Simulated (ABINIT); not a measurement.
# Ti2Sn (P6_3/mmc) in ABINIT: single point with PBE

Aim: the single point of Ti2Sn with PBE.

All numbers are computed with ABINIT 10.8.3 (patched build); they aren't measurements. Logs are shortened: lines on timing, memory, paths and dates and some standing lists are left out, and cuts for length are marked. The log counts tension as positive stress, the text compression.

### Step 1. The undisturbed crystal

Symmetry: P6_3/mmc, No. 194, hexagonal system. The conventional cell has a = 4.653 Å, b = 4.653 Å, c = 5.700 Å, α = 90.00°, β = 90.00°, γ = 120.00°. Sn (site symmetry -6m2) has 11 Ti at 2.69 to 3.04 Å as nearest neighbours. Ti (site symmetry -3m) has 8 Ti at 2.85 to 3.04 Å and 6 Sn at 3.04 Å as nearest neighbours. Around Ti (site symmetry -6m2) lie 5 Sn at 2.69 to 2.85 Å and 6 Ti at 3.04 Å.

### Step 2. Single point, PBE (atoms moved at random, drawn with an rms of 0.05 Å)

run.abi reads:

```
pp_dirpath "./"
pseudos "Sn.GGA_PBE-JTH.xml, Ti.GGA_PBE-JTH.xml"

acell 3*1.0 Angstrom
rprim
     4.6530000000     0.0000000000     0.0000000000
    -2.3265000000     4.0296162038     0.0000000000
     0.0000000000     0.0000000000     5.7000000000
ntypat 2
znucl 50 22
natom 6
typat 1 1 2 2 2 2
xred
     0.6803630000     0.3415090000     0.7461680000
     0.3245840000     0.6545310000     0.2485210000
    -0.0014720000    -0.0064980000     0.5005650000
    -0.0014940000    -0.0106360000     0.0002440000
     0.6668340000     0.3286950000     0.2542350000
     0.3383780000     0.6707810000     0.7516050000
chkprim 0
chksymtnons 0
tolsym 1.0e-6

ecut 22.0
pawecutdg 44.0
pawxcdev 0

kptopt 1
ngkpt 7 7 5
nshiftk 1
shiftk 0.0 0.0 0.0

ixc 11

nband 46
occopt 3
tsmear 0.00183747

nstep 100
tolvrs 1.0e-9

iomode 3
prtwf 0
prteig 0
prtebands 0
enunit 2
prtden 1
prtvha 1
prtvclmb 1
prtpot 1
```

Potentials or basis: JTH PAW PBE v2.0.

On the command line:

```
$ abinit run.abi > log 2>&1
```

run.abo:

```text
.Version 10.8.3 of ABINIT
 Symmetries : space group P1 (#  1); Bravais aP (primitive triclinic)
================================================================================
 Values of the parameters that define the memory need of the present run
     intxc =       0    ionmov =       0      iscf =      17    lmnmax =      18
     lnmax =       6     mgfft =      48  mpssoang =       3    mqgrid =    3217
     natom =       6  nloc_mem =       2    nspden =       1   nspinor =       1
    nsppol =       1      nsym =       1    n1xccc =       1    ntypat =       2
    occopt =       3   xclevel =       2
       mpw =        3569          nfft =       76800          nkpt =         123
 PAW method is used; the additional fine FFT grid is defined by:
   mgfftf=        72    nfftf =    209952
================================================================================
================================================================================

--------------------------------------------------------------------------------
------------- Echo of variables that govern the present computation ------------
--------------------------------------------------------------------------------
 -outvars: echo values of preprocessed input variables --------
            acell      1.8897261259E+00  1.8897261259E+00  1.8897261259E+00 Bohr
              amu      1.18710000E+02  4.78800000E+01
          chkprim           0
      chksymtnons           0
             ecut      2.20000000E+01 Hartree
           enunit           2
                       outvar_i_n : Printing only first  50 k-points.
              ixc          11
                       outvar_i_n : Printing only first  50 k-points.
         kptrlatt        7    0    0      0    7    0      0    0    5
          kptrlen      5.38571946E+01
            natom           6
            nband          46
            ngfft          40      40      48
          ngfftdg          54      54      72
             nkpt         123
            nstep         100
             nsym           1
           ntypat           2
                       prtocc : prtvol=0, do not print more k-points.
           occopt           3
        pawecutdg      4.40000000E+01 Hartree
         pawxcdev           0
        prtebands           0
           prteig           0
           prtpot           1
         prtvclmb           1
           prtvha           1
            prtwf           0
            rprim      4.6530000000E+00  0.0000000000E+00  0.0000000000E+00
                      -2.3265000000E+00  4.0296162038E+00  0.0000000000E+00
                       0.0000000000E+00  0.0000000000E+00  5.7000000000E+00
          spgroup           1
           tolsym      1.00000000E-06
           tolvrs      1.00000000E-09
           tsmear      1.83747000E-03 Hartree
            typat      1  1  2  2  2  2
           useylm           1
                       outvars : Printing only first  50 k-points.
[... 224 lines left out ...]
 Eigenvalues (   eV  ) for nkpt= 123  k points:
 kpt#   1, nband= 46, wtk=  0.00408, kpt=  0.0000  0.0000  0.0000 (reduced coord)
 -48.07458  -48.06219  -47.92735  -47.88149  -24.51593  -24.49128  -24.40411  -24.38770
 -24.35292  -24.32644  -24.30886  -24.19672  -24.19175  -24.15446  -24.14722  -23.92306
 -12.38074  -12.37937  -12.34239  -12.33178  -12.30890  -12.30740  -12.30289  -12.30215
 -12.29062  -12.28748   -1.27398    1.60543    4.45390    5.53935    5.54719    6.84074
   6.98248    7.41376    7.57822    7.59723    7.91544    7.94834    9.65752    9.73075
  10.07308   10.26431   10.83899   10.84650   10.87905   10.90366
 prteigrs : prtvol=0 or 1, do not print more k-points.

--- !EnergyTerms
iteration_state     : {dtset: 1, }
comment             : Components of total free energy in Hartree
kinetic             :  5.48051925428112E+01
hartree             :  8.75961600863324E+01
xc                  : -2.68497392385463E+01
Ewald energy        : -2.81890667487051E+02
psp_core            :  1.61674242772255E+01
local_psp           : -2.54543251699682E+02
PAW spherical_terms :  3.06188195278796E+01
internal            : -3.74096061991030E+02
'-kT*entropy'       : -8.37189423433658E-04
total_energy        : -3.74096899180454E+02
total_energy_eV     : -1.01796952170231E+04
...

--- !EnergyTermsDC
iteration_state     : {dtset: 1, }
comment             : '"Double-counting" decomposition of free energy'
band_energy         : -3.95251600293360E+01
Ewald energy        : -2.81890667487051E+02
psp_core            :  1.61674242772255E+01
xc_dc               : -9.06499907582529E+01
PAW spherical_terms :  2.18023325042419E+01
internal            : -3.74096061493173E+02
'-kT*entropy'       : -8.37189423433658E-04
total_energy_dc     : -3.74096898682596E+02
total_energy_dc_eV  : -1.01796952034757E+04
...

--- !EnergyTermsWithPAWCore
iteration_state     : {dtset: 1, }
comment             : 'Components of total free energy, including PAW core contributions'
Total energy        : -1.57699865850650E+04
Total energy DC     : -1.57699865845671E+04
Total energy (eV)   : -4.29123196060142E+05
Total energy DC (eV): -4.29123196046594E+05
...

 Cartesian components of stress tensor (hartree/bohr^3)
  sigma(1 1)= -2.54581114E-04  sigma(3 2)= -1.37708390E-07
  sigma(2 2)= -2.25918451E-04  sigma(3 1)= -2.19364186E-07
  sigma(3 3)=  6.39244571E-06  sigma(2 1)= -2.42622200E-05

-Cartesian components of stress tensor (GPa)         [Pressure=  4.6496E+00 GPa]
- sigma(1 1)= -7.49003497E+00  sigma(3 2)= -4.05152070E-03
- sigma(2 2)= -6.64675031E+00  sigma(3 1)= -6.45391716E-03
- sigma(3 3)=  1.88072246E-01  sigma(2 1)= -7.13819157E-01

== END DATASET(S) ==============================================================
================================================================================

 -outvars: echo values of variables after computation  --------
            acell      1.8897261259E+00  1.8897261259E+00  1.8897261259E+00 Bohr
           etotal     -3.7409689868E+02
            fcart     -7.5763928656E-03 -8.5356752252E-03  6.7366815540E-03
                       6.5124500499E-03  6.5178856186E-03  1.8120771515E-03
                       7.7020580215E-04  1.3463324265E-03  4.0637495071E-06
                      -6.1494908564E-04  3.4330899313E-03  7.4922298792E-04
                      -4.1856270932E-03 -4.3513896933E-03 -6.1666897141E-03
                       5.0943131924E-03  1.5897569421E-03 -3.1353557287E-03
            rprim      4.6530000000E+00  0.0000000000E+00  0.0000000000E+00
                      -2.3265000000E+00  4.0296162038E+00  0.0000000000E+00
                       0.0000000000E+00  0.0000000000E+00  5.7000000000E+00
           strten     -2.5458111420E-04 -2.2591845104E-04  6.3924457106E-06
                      -1.3770838969E-07 -2.1936418556E-07 -2.4262219987E-05
           xangst      2.3712083505E+00  1.3761502001E+00  4.2531576000E+00
                      -1.2477019500E-02  2.6375087235E+00  1.4165697000E+00
                       8.2683810000E-03 -2.6184446092E-02  2.8532205000E+00
                       1.7793072000E-02 -4.2858997944E-02  1.3908000000E-03
                       2.3380696845E+00  1.3245146981E+00  1.4491395000E+00
                       1.3900837500E-02  2.7029899868E+00  4.2841485000E+00
             xred      6.8036300000E-01  3.4150900000E-01  7.4616800000E-01
                       3.2458400000E-01  6.5453100000E-01  2.4852100000E-01
                      -1.4720000000E-03 -6.4980000000E-03  5.0056500000E-01
                      -1.4940000000E-03 -1.0636000000E-02  2.4400000000E-04
                       6.6683400000E-01  3.2869500000E-01  2.5423500000E-01
                       3.3837800000E-01  6.7078100000E-01  7.5160500000E-01
 Calculation completed.
```

Run time: 23 min. Hardware: 1 thread of Intel Xeon Platinum 8488C (Sapphire Rapids), shared host; peak memory 0.62 GiB.

Results:

```yaml
Free_energy: -10179.6952 eV
Pressure: 4.6 GPa
Largest_force: 0.681 eV/Å
Valence_electrons_inside_the_program's_atomic_spheres: Sn 12.22, 12.21; Ti 10.15, 10.23
```

Forces on the atoms (eV/Å):
```
Sn  -0.390 -0.439  0.346
Sn   0.335  0.335  0.093
Ti   0.040  0.069  0.000
Ti  -0.032  0.177  0.039
Ti  -0.215 -0.224 -0.317
Ti   0.262  0.082 -0.161
```

Levels at points of the mesh, in eV from the Fermi level:
```
           k point  band 35  band 36  band 37  band 38  band 39  band 40  band 41  band 42
(0.00, 0.00, 0.00)    -1.22    -1.20    -0.89    -0.85     0.86     0.93     1.27     1.46
```
